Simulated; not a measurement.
## Calculated Ga-71 NMR of the central transition for GaAgP2Se6

Cell: a computed structure from the Materials Project (it need not be an observed phase).

Space group P-31c (No. 163); a = 6.3923, c = 13.8450 Å, γ = 120.00°.

| site | Wyckoff | site symmetry | x | y | z |
| --- | --- | --- | --- | --- | --- |
| Ga | 2a | 3.2 | 0.0000 | 0.0000 | 0.2500 |
| Ag | 2d | 3.2 | 0.3333 | 0.6667 | 0.7500 |
| P | 4f | 3.. | 0.6667 | 0.3333 | 0.6698 |
| Se | 12i | 1 | 0.6795 | 0.9803 | 0.1263 |

One atom of each set is listed.

The numbers come from a DFT calculation (r2SCAN, plane waves and PAW, scalar-relativistic, 500 eV cutoff, Γ-centred 5×5×2 k-points, Fermi–Dirac smearing 0.02 eV).

Ga-71 has I = 3/2 and Q = 107.0 mb (Pyykkö 2018); at 21.1 T its Larmor frequency is ν₀ = 274.7 MHz. Only the quadrupole interaction is simulated: positions count from each site's isotropic chemical shift, and J coupling is left out, as are shift anisotropy and dipolar coupling, which fast spinning averages.

Task: Simulate the second-order pattern (fast magic-angle spinning, Gaussian broadening 0.09 kHz) of site Ga (6 Se at 2.62 Å).

Result: The calculation gives C_Q = -3.50 MHz and η = 0.00, so ν_Q = 1.75 MHz and the centre of gravity lies at -4.05 ppm (-1.11 kHz).

```
offset (kHz)  height
      -2.895       0
      -2.810       1
      -2.725       4
      -2.639       5
      -2.554       5
      -2.469       5
      -2.384       5
      -2.298       5
      -2.213       5
      -2.128       6
      -2.043       6
      -1.957       6
      -1.872       6
      -1.787      31
      -1.702      78
      -1.616      54
      -1.531      43
      -1.446      38
      -1.361      36
      -1.275      34
      -1.190      34
      -1.105      33
      -1.020      34
      -0.934      35
      -0.849      37
      -0.764      40
      -0.679      44
      -0.593      52
      -0.508      72
      -0.423     100
      -0.338      23
      -0.252       0
```

An axis of threefold or higher order runs through Ga, so V_zz lies along it and η is zero.

Time and hardware: the run behind this (20 atoms in its input) took 3.5 min (wall time) on one thread of Arm Neoverse V1. Command: `dft run input.yaml --threads 1 --pin off --max-ram 2560MiB --backend cpu --events-out ev --progress --plain --runs-dir out`. The host was shared, and the program was a development build.
